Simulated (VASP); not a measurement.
MnI2:

```
I Mn
1.0
     4.16000    0.00000    0.00000
    -2.08000    3.60267    0.00000
     0.00000    0.00000    6.82000
I Mn
2 1
Direct
  0.66667 0.33333 0.75000
  0.33333 0.66667 0.25000
  0.00000 0.00000 0.00000
```

- Program: VASP 6.6.1
- Task: single point
- Functional: PBEsol
- Potentials or basis: VASP PAW PBE potentials, release 64 (I, Mn_pv)
- Cutoff: 520 eV
- k mesh: 7 × 7 × 4
- Occupations: fermi-dirac, width 0.05 eV
- Spin: collinear spin, ferromagnetic start
- Starting moments: [0.0, 0.0, 4.0] μB

On this cell: pressure -2.5 GPa; largest force 0.526 eV/Å; net moment 5.00 μB per cell; site moments I +0.09; Mn +4.38 μB; band gap on the k mesh 1.10 eV, indirect (least direct gap 1.25 eV).

The same run follows on a disturbed copy (atoms moved at random, drawn with an rms of 0.05 Å):

```
I Mn
1.0
     4.16000    0.00000    0.00000
    -2.08000    3.60267    0.00000
     0.00000    0.00000    6.82000
I Mn
2 1
Direct
  0.66338 0.33990 0.74305
  0.33327 0.66120 0.25133
  0.99716 0.00725 0.99994
```

What changes?

The energy moves by +11.9 meV/atom; pressure -2.8 GPa; largest force 0.695 eV/Å; net moment 5.00 μB per cell; site moments I +0.09; Mn +4.39 μB; band gap on the k mesh 1.10 eV, indirect (least direct gap 1.25 eV).

Forces in eV/Å, atoms in the order of the input:
```
I    0.014 -0.013  0.695
I   -0.030  0.039 -0.608
Mn   0.016 -0.026 -0.086
```

Stress tensor (GPa, compression positive):
```
-2.67 -0.03 -0.07
-0.03 -2.73  0.10
-0.07  0.10 -3.01
```

Caveats: the PAW data sets were made with another functional, which shifts forces and pressure a little; spin-orbit coupling is left out, which moves the levels of the heavy elements; an odd mesh through Γ misses points on the zone boundary, where band edges often lie; the cell's inner coordinates are idealised or old, which leaves forces on the atoms; this functional lacks dispersion, which binds the layers, so the pressure and a relaxed spacing across them are unreliable (some runs).

Time and hardware: of two timed runs behind this (PBEsol single point; inputs of 3 atoms), the shorter took 1.8 min of wall time and the longer 6.3 min, on one MPI rank of Intel Xeon Platinum 8488C (Sapphire Rapids). Launch command: `mpirun -np 1 vasp_std > vasp.out`. The hosts were shared, so the times are rough.
